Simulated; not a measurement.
**HfCl4 at several levels of theory**

One geometry, relaxed with PBE+D3(BJ), and single points on it; plane waves with PAW potentials, scalar-relativistic unless the row names spin-orbit coupling. No spin polarisation. Meshes are on the primitive cell of 10 atoms. Gaps are the least over mesh and band path; pressure is positive in compression. Smearing is Gaussian, 0.02 eV.

```
Hf Cl
1.0
     6.34411    0.00000    0.02537
     0.00000    7.42650    0.00000
    -2.00561    0.00000    5.86467
Hf Cl
2 8
Direct
  0.50000 0.33670 0.25000
  0.50000 0.66330 0.75000
  0.27286 0.60789 0.00405
  0.72714 0.60789 0.49595
  0.72714 0.39211 0.99595
  0.27286 0.39211 0.50405
  0.24557 0.13744 0.01992
  0.75443 0.13744 0.48008
  0.75443 0.86256 0.98008
  0.24557 0.86256 0.51992
```

| level | cutoff (eV) | k mesh | gap (eV) | pressure (GPa) | rough cost with bands (core-min) |
| --- | --- | --- | --- | --- | --- |
| PBE+D3(BJ) | 420 | 4×4×4 | 3.97 | 0.0 | 4 |

Problem. What do r2SCAN, PBE+D3(BJ) with spin-orbit coupling, PBEsol give on the same cell?

Solution.
| level | cutoff (eV) | k mesh | gap (eV) | pressure (GPa) | rough cost with bands (core-min) |
| --- | --- | --- | --- | --- | --- |
| r2SCAN | 500 | 4×4×4 | 4.38 | 0.0 | 7 |
| PBE+D3(BJ) with spin-orbit coupling | 420 | 4×4×4 | 3.94 | -0.1 | 18 |
| PBEsol | 420 | 4×4×4 | 3.89 | -0.9 | 4 |

Spin-orbit coupling is left out except in a row that names it, which matters for the bands of heavy elements.

Hardware used for the timed runs behind this: 2 threads of Arm Neoverse V2. The hosts were shared with other jobs. The program was a development build.
